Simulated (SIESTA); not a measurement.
# Cu (Fm-3m) in SIESTA: a series of runs, part 2 of 2

SIESTA 5.4.2. The steps go on from the part before.

## Step 4: Band structure, PBE

The input, Cu.fdf:

```
SystemName                      Copper
SystemLabel                     Cu
NumberOfSpecies                 1
NumberOfAtoms                   1
%block ChemicalSpeciesLabel
  1  29 Cu
%endblock ChemicalSpeciesLabel

LatticeConstant                 1.0 Ang
%block LatticeVectors
     0.0000000000     1.8075000000     1.8075000000
     1.8075000000     0.0000000000     1.8075000000
     1.8075000000     1.8075000000     0.0000000000
%endblock LatticeVectors
AtomicCoordinatesFormat         Fractional
%block AtomicCoordinatesAndAtomicSpecies
     0.0000000000     0.0000000000     0.0000000000  1  Cu
%endblock AtomicCoordinatesAndAtomicSpecies

%block kgrid.MonkhorstPack
   13   0   0  0.0
    0  13   0  0.0
    0   0  13  0.0
%endblock kgrid.MonkhorstPack
XC.Functional                   GGA
XC.Authors                      PBE
PAO.BasisSize                   DZP
PAO.EnergyShift                 0.003 Ry
Mesh.Cutoff                     800 Ry
OccupationFunction              FD
ElectronicTemperature           0.05 eV
MaxSCFIterations                120
SCF.MustConverge                false
SCF.Mixer.Method                Pulay
SCF.Mixer.Weight                0.25
SCF.Mixer.History               8
SCF.DM.Tolerance                5.0e-05
SCF.H.Tolerance                 1.0e-03 eV
WriteForces                     true
Charge.Mulliken                 end
BandLinesScale                  ReciprocalLatticeVectors
%block BandLines
    1    0.000000   0.000000   0.000000  \Gamma
   12    0.500000   0.000000   0.500000  X
    6    0.500000   0.250000   0.750000  W
    4    0.375000   0.375000   0.750000  K
   13    0.000000   0.000000   0.000000  \Gamma
   11    0.500000   0.500000   0.500000  L
    8    0.625000   0.250000   0.625000  U
    4    0.500000   0.250000   0.750000  W
    9    0.500000   0.500000   0.500000  L
    8    0.375000   0.375000   0.750000  K
    1    0.625000   0.250000   0.625000  U
    4    0.500000   0.000000   0.500000  X
%endblock BandLines
%block PAO.Basis
  Cu 5
  n=3 0 2
    2.369 0.000
  n=4 0 2
    7.268 0.000
  n=3 1 2
    2.657 0.000
  n=4 1 1
    7.268
  n=3 2 2
    4.927 0.000
%endblock PAO.Basis
```

Potentials or basis: PseudoDojo 0.4 standard (PBE files), DZP (energy shift 0.003 Ry; two zetas on semicore shells).

The run is started by

```sh
$ siesta Cu.fdf > Cu.out 2>&1
```

Results (log left out):

| Quantity | Value |
| --- | --- |
| Free energy | -5159.1902 eV |
| Pressure | 1.1 GPa |
| Band gap on the k mesh | none (metal or under the smearing width) |

Levels at the corners of the path, in eV from the Fermi level:
| point | band 5 | band 6 | band 7 | band 8 | band 9 | band 10 | band 11 | band 12 | band 13 | band 14 |
| --- | --- | --- | --- | --- | --- | --- | --- | --- | --- | --- |
| Γ | -9.59 | -3.26 | -3.26 | -3.26 | -2.41 | -2.41 | 29.94 | 29.94 | 29.94 | 32.51 |
| X | -5.09 | -4.67 | -1.85 | -1.70 | -1.70 | 1.32 | 8.04 | 14.15 | 14.15 | 18.75 |
| W | -4.37 | -3.77 | -3.77 | -2.45 | -1.70 | 6.08 | 6.08 | 8.44 | 9.70 | 32.73 |
| K | -4.52 | -4.31 | -2.99 | -2.28 | -1.90 | 4.20 | 5.70 | 9.13 | 16.82 | 21.05 |
| Γ | -9.59 | -3.26 | -3.26 | -3.26 | -2.41 | -2.41 | 29.94 | 29.94 | 29.94 | 32.51 |
| L | -5.31 | -3.28 | -3.28 | -1.84 | -1.84 | -1.22 | 3.69 | 26.27 | 26.27 | 27.00 |
| U | -4.52 | -4.31 | -2.99 | -2.28 | -1.90 | 4.20 | 5.70 | 9.13 | 16.82 | 21.05 |
| W | -4.37 | -3.77 | -3.77 | -2.45 | -1.70 | 6.08 | 6.08 | 8.44 | 9.70 | 32.73 |
| L | -5.31 | -3.28 | -3.28 | -1.84 | -1.84 | -1.22 | 3.69 | 26.27 | 26.27 | 27.00 |
| K | -4.52 | -4.31 | -2.99 | -2.28 | -1.90 | 4.20 | 5.70 | 9.13 | 16.82 | 21.05 |
| U | -4.52 | -4.31 | -2.99 | -2.28 | -1.90 | 4.20 | 5.70 | 9.13 | 16.82 | 21.05 |
| X | -5.09 | -4.67 | -1.85 | -1.70 | -1.70 | 1.32 | 8.04 | 14.15 | 14.15 | 18.75 |

Caveat: short orbitals over semicore shells can move pressures by several GPa; the basis of atomic orbitals isn't converged, which shifts pressures, moduli and gaps.

## Step 5: Band structure, PBE

Edit Cu.fdf of step 4 so:

```diff
@@ -26,4 +26,4 @@
 XC.Authors                      PBE
-PAO.BasisSize                   DZP
-PAO.EnergyShift                 0.003 Ry
+PAO.BasisSize                   TZDP
+PAO.EnergyShift                 0.01 Ry
 Mesh.Cutoff                     800 Ry
@@ -55,14 +55,4 @@
 %endblock BandLines
-%block PAO.Basis
-  Cu 5
-  n=3 0 2
-    2.369 0.000
-  n=4 0 2
-    7.268 0.000
-  n=3 1 2
-    2.657 0.000
-  n=4 1 1
-    7.268
-  n=3 2 2
-    4.927 0.000
-%endblock PAO.Basis
+%block PAO.PolarizationScheme
+  Cu non-perturbative
+%endblock PAO.PolarizationScheme
```

Potentials or basis: PseudoDojo 0.4 standard (PBE files), TZDP (energy shift 0.01 Ry).

The run is started by

```sh
$ siesta Cu.fdf > Cu.out 2>&1
```

Results (log left out):

| Item | Value |
| --- | --- |
| Free energy | -5158.5838 eV |
| Pressure | -1.3 GPa |
| Band gap on the k mesh | none (metal or under the smearing width) |

Levels at the corners of the path, in eV from the Fermi level:
```
point  band 7  band 8  band 9  band 10  band 11  band 12
    Γ   -3.29   -3.29   -2.44    -2.44    26.71    26.71
    X   -1.88   -1.72   -1.72     1.28     8.26    12.92
    W   -3.79   -2.45   -1.72     6.04     6.04     8.30
    K   -3.02   -2.30   -1.92     4.15     5.69     9.34
    Γ   -3.29   -3.29   -2.44    -2.44    26.71    26.71
    L   -3.31   -1.86   -1.86    -1.23     3.76    22.24
    U   -3.02   -2.30   -1.92     4.15     5.69     9.34
    W   -3.79   -2.45   -1.72     6.04     6.04     8.30
    L   -3.31   -1.86   -1.86    -1.23     3.76    22.24
    K   -3.02   -2.30   -1.92     4.15     5.69     9.34
    U   -3.02   -2.30   -1.92     4.15     5.69     9.34
    X   -1.88   -1.72   -1.72     1.28     8.26    12.92
```

Caveat: semicore shells carry a single zeta, which can move pressures by several GPa and volumes by a few percent; the basis of atomic orbitals isn't converged, which shifts pressures, moduli and gaps.

## Step 6: Band structure, PBE

Edit Cu.fdf of step 5 so:

```diff
@@ -26,4 +26,4 @@
 XC.Authors                      PBE
-PAO.BasisSize                   TZDP
-PAO.EnergyShift                 0.01 Ry
+PAO.BasisSize                   SZ
+PAO.EnergyShift                 0.003 Ry
 Mesh.Cutoff                     800 Ry
@@ -40,2 +40,6 @@
 Charge.Mulliken                 end
+Charge.Hirshfeld                end
+Charge.Voronoi                  end
+SaveRho                         true
+SaveElectrostaticPotential      true
 BandLinesScale                  ReciprocalLatticeVectors
@@ -55,4 +59 @@
 %endblock BandLines
-%block PAO.PolarizationScheme
-  Cu non-perturbative
-%endblock PAO.PolarizationScheme
```

Potentials or basis: PseudoDojo 0.4 standard (PBE files), SZ (energy shift 0.003 Ry).

The run is started by

```sh
$ siesta Cu.fdf > Cu.out 2>&1
```

The run converged. Its results:

```yaml
Free_energy: -5155.0044 eV
Pressure: 40.1 GPa
Band_gap_on_the_k_mesh: none (metal or under the smearing width)
```

Levels at the corners of the path, in eV from the Fermi level:
```tsv
point	band 7	band 8	band 9	band 10
Γ	-6.09	-6.09	-5.04	-5.04
X	-4.35	-4.14	-4.14	9.09
W	-6.37	-5.15	-4.14	10.63
K	-5.27	-4.89	-4.39	9.01
Γ	-6.09	-6.09	-5.04	-5.04
L	-6.16	-4.32	-4.32	2.47
U	-5.27	-4.89	-4.39	9.01
W	-6.37	-5.15	-4.14	10.63
L	-6.16	-4.32	-4.32	2.47
K	-5.27	-4.89	-4.39	9.01
U	-5.27	-4.89	-4.39	9.01
X	-4.35	-4.14	-4.14	9.09
```

Caveat: the basis has no polarisation orbitals; the pressure on the cell as given is tens of GPa; short orbitals over semicore shells can move pressures by several GPa; the basis of atomic orbitals isn't converged, which shifts pressures, moduli and gaps.

## Step 7: Summary

```csv
level,potentials or basis,energy shift,gap on the mesh (eV),pressure (GPa)
vdW-DF-cx,"PseudoDojo 0.4 standard (PBE files), DZP (energy shift 0.003 Ry; two zetas on semicore shells)",0.003 Ry,none,-4.9
AM05,"PseudoDojo 0.4 standard (PBEsol files), DZP (energy shift 0.003 Ry; two zetas on semicore shells)",0.003 Ry,none,-7.8
PBE,"PseudoDojo 0.4 standard (PBE files), DZP (energy shift 0.003 Ry; two zetas on semicore shells)",0.003 Ry,none,1.1
PBE,"PseudoDojo 0.4 standard (PBE files), TZDP (energy shift 0.01 Ry)",0.01 Ry,none,-1.3
PBE,"PseudoDojo 0.4 standard (PBE files), SZ (energy shift 0.003 Ry)",0.003 Ry,none,40.1
```

Alike in all rows: task band structure; no spin polarisation; cell as given; k mesh 13 × 13 × 13; smearing fermi-dirac 0.05 eV; grid cutoff 800 Ry.

Caveats: the basis of atomic orbitals isn't converged, which shifts pressures, moduli and gaps; short orbitals over semicore shells can move pressures by several GPa (some runs); the potentials were made for another functional, which shifts forces and pressure (some runs); semicore shells carry a single zeta, which can move pressures by several GPa and volumes by a few percent (some runs); the basis has no polarisation orbitals (some runs); the pressure on the cell as given is tens of GPa (some runs).

Absolute energies hang on the potentials; compare differences alone.
